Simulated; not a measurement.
Runs of the program on TaSe2. The structure is trigonal, space group P-3m1 (No. 164). Conventional cell: a = 3.510 Å, b = 3.510 Å, c = 6.600 Å, α = 90.00°, β = 90.00°, γ = 120.00°. Ta (site symmetry -3m) is surrounded by 6 Se at 2.60 Å. Around Se (site symmetry 3m) lie 3 Ta at 2.60 Å. The cell is a database's computed one.

```tsv
task	level	spin	cell	k mesh	smearing	points for each segment of the path	gap on the mesh (eV)	pressure (GPa)	relaxed volume (Å³/atom)	largest force (eV/Å)
relaxation of cell and atoms	PBE	off	relaxed	9 × 9 × 4	fermi-dirac 0.05 eV	-	none	0.0	24.11	-
band structure	PBE	off	as given	9 × 9 × 4	fermi-dirac 0.05 eV	14	none	1.3	-	(a)
band structure	LDA	off	as given	9 × 9 × 4	fermi-dirac 0.05 eV	14	none	-5.0	-	0.20
relaxation of cell and atoms	LDA	off	relaxed	9 × 9 × 4	fermi-dirac 0.05 eV	-	none	0.0	(b)	-
band structure	PBE	SOC, no magnetisation	as given	7 × 7 × 3	fermi-dirac 0.05 eV	14	none	1.2	-	0.32
single point	PBE	off	as given	9 × 9 × 4	gaussian 0.011 eV	-	none	1.2	-	0.31
```

Alike in all rows: potentials or basis built-in PAW; cutoff (eV) 420.

Problem. Fill in the values left out.

Solution. (a) 0.30; (b) 20.42.

Caveats: this functional lacks dispersion, which binds the layers, so the pressure and a relaxed spacing across them are unreliable (some runs); the plane-wave basis is chosen anew once the cell has moved, so the energies of steps on either side of that aren't comparable (some runs); spin-orbit coupling is left out, which moves the levels of the heavy elements (some runs); the PAW data sets come from PBE, with cores solved anew for the run's functional, which leaves a small shift of forces and pressure (some runs).

A k mesh can miss the band edges, and rows without SOC leave out spin-orbit coupling on Se, Ta.

A gap of «none» marks a metal or a gap under the smearing width.

Wall time of the runs with 3 atoms in the input: PBE band structure, 4.8 s; LDA band structure, 5 s; PBE single point, 6.5 s; LDA cell relaxation, 17 s; PBE cell relaxation, 19 s; PBE band structure with spin-orbit coupling, 44 s. They ran on 2 threads of Intel Xeon Platinum 8259CL (Skylake/Cascade Lake). Launch command: `dft run input.yaml --threads 2 --pin off --max-ram 5632MiB --backend cpu --events-out ev --progress --plain --runs-dir out`. This isn't a like-for-like benchmark. The hosts were shared with other jobs. The program was a development build.
